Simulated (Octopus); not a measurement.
## SiO2 in Octopus: the effect of potentials

Crystal: SiO2.

```xyz
6
Lattice="-2.4773 2.4773 3.6557 2.4773 -2.4773 3.6557 2.4773 2.4773 -3.6557" Properties=species:S:1:pos:R:3 pbc="T T T"
Si    0.0000    2.4773    1.8278
Si    0.0000    0.0000    0.0000
O    -0.4795    3.7159    0.9139
O    -1.2386    1.9978    2.7418
O     1.2386    2.9568    2.7418
O     0.4795    1.2386    0.9139
```

The cell comes from a database or a generator and needn't be the stable form of this composition.

Alike in all runs:

```yaml
Program: Octopus 16.4
Task: single point
Functional: PBE
Grid_spacing: 0.153 Å
k_mesh: 5 × 5 × 5
Occupations: fermi-dirac, width 0.05 eV
Spin: no spin polarisation
```

Problem. One run gave: gap on the mesh 5.96 eV; largest force 0.39 eV/Å. Which potentials did it use?
A. sg15 (PBE)
B. pseudodojo_lda (PseudoDojo 0.4, LDA)
C. pseudodojo_pbesol (PseudoDojo 0.4, PBEsol)
D. pseudodojo_pbe (PseudoDojo 0.5, PBE)

Solution. A.

| potentials | gap on the mesh (eV) | largest force (eV/Å) |
| --- | --- | --- |
| pseudodojo_pbe (PseudoDojo 0.5, PBE) | 5.96 | 0.22 |
| sg15 (PBE) | 5.96 | 0.39 |
| pseudodojo_pbesol (PseudoDojo 0.4, PBEsol) | 5.99 | 0.14 |
| pseudodojo_lda (PseudoDojo 0.4, LDA) | 6.08 | 0.11 |

Caveats: the potentials were made for another functional, which shifts forces and pressure (some runs).

Cost: 4 timed runs behind this (PBE single point; inputs of 6 atoms) took 6.7 to 17 min of wall time each, on one thread of Arm Neoverse V2. Launch command: `OMP_NUM_THREADS=1 octopus > out.log`. The hosts were shared with other jobs.
